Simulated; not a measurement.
LiHF2 (R-3m) from a database of computed structures, relaxed with r2SCAN+rVV10, was run in a PAW code under altered settings. All numbers are computed, without spin polarisation but where a row says otherwise.

```
Li H F
1.0
     1.46770    0.84738    4.36446
    -1.46770    0.84738    4.36446
     0.00000   -1.69476    4.36446
Li H F
1 1 2
Direct
  0.00000 0.00000 0.00000
  0.50000 0.50000 0.50000
  0.41340 0.41340 0.41340
  0.58660 0.58660 0.58660
```

The base run's other keys:
```yaml
kpoints:
  mp_grid: { grid: [8, 8, 8] }
hamiltonian:
  xc: pbesol
scf:
  occupations: { method: fixed }
  n_extra_bands: 5
```

It takes 6 iterations with 645 plane waves at 420 eV and 65 k points, and leaves a mean stress of +2.28 GPa. The gap over this mesh is 8.306 eV. It ran on 4 threads of Arm Neoverse N1, on a shared host.

Outcomes, with energy and stress as changes against the base:

| setting | outcome | ΔF (meV/atom) | Δ mean stress (GPa) | gap on the mesh (eV) | iterations | wall time |
| --- | --- | --- | --- | --- | --- | --- |
| basis.ecutwfc: 750 | converged | -4.3 | -0.05 | 8.306 | 6 | 1.8 s |
| basis.ecutwfc: 250 | converged, warned | +1483 | -3.56 | 8.326 | 7 | 0.67 s |
| accuracy: high | converged | 0.0 | 0.00 | 8.306 | 7 | 1.1 s |
| scf.n_extra_bands: 0 | converged | 0.0 | 0.00 | 8.306 | 6 | 0.88 s |
| scf.n_extra_bands: 24 | converged | 0.0 | 0.00 | 8.306 | 6 | 1.4 s |
| scf.eigensolver.kind: dense | converged | 0.0 | 0.00 | 8.306 | 6 | 48 s |
| basis.ecutwfc: 300 | converged, warned | +345 | +0.82 | 8.250 | 6 | 0.8 s |
| scf.occupations: methfessel_paxton 0.001 | converged | 0.0 | 0.00 | 8.306 | 6 | 1 s |
| scf.occupations: cold 0.001 | converged | 0.0 | 0.00 | 8.306 | 6 | 1 s |
| kpoints.mp_grid.grid: [5, 5, 5] | converged | 0.0 | 0.00 | 8.320 | 6 | 0.56 s |
| crystal.symmetry.detect: false | converged | 0.0 | 0.00 | 8.306 | 6 | 4.5 s |
| hamiltonian.xc: scan | refused | – | – | – | – | 0.03 s |

A dash marks a value that wasn't obtained or can't be compared. Stress is positive in compression. The base took 0.95 s.

- basis.ecutwfc: 750. 1519 plane waves in place of 645. The free energy moves by -4.3 meV an atom, the mean stress by -0.05 GPa and the gap on the mesh by 0.000 eV (to 8.306). The base cutoff was converged to that degree.
- basis.ecutwfc: 250. 287 plane waves in place of 645. The free energy moves by +1483 meV an atom, the mean stress by -3.56 GPa and the gap on the mesh by +0.020 eV (to 8.326). The basis is too small: these are errors of the cutoff. Warned: cutoff below recommended.
- basis.ecutwfc: 300. 367 plane waves in place of 645. The free energy moves by +345 meV an atom, the mean stress by +0.82 GPa and the gap on the mesh by -0.056 eV (to 8.250). The basis is too small: these are errors of the cutoff. Warned: cutoff below recommended.
- kpoints.mp_grid.grid: [5, 5, 5]. The free energy moves by 0.0 meV an atom, the mean stress by 0.00 GPa and the gap on the mesh by +0.013 eV (to 8.320). The mesh is too coarse.
- hamiltonian.xc: scan. The input is refused before any iteration. Error: YAML parse error: line 14 column 7: hamiltonian.xc: unknown variant `scan`, expected one of […]

Within 1 meV an atom, 0.1 GPa and 0.005 eV of the base stay: accuracy: high; scf.n_extra_bands: 0; scf.n_extra_bands: 24; scf.eigensolver.kind: dense; scf.occupations: methfessel_paxton 0.001; scf.occupations: cold 0.001; crystal.symmetry.detect: false.
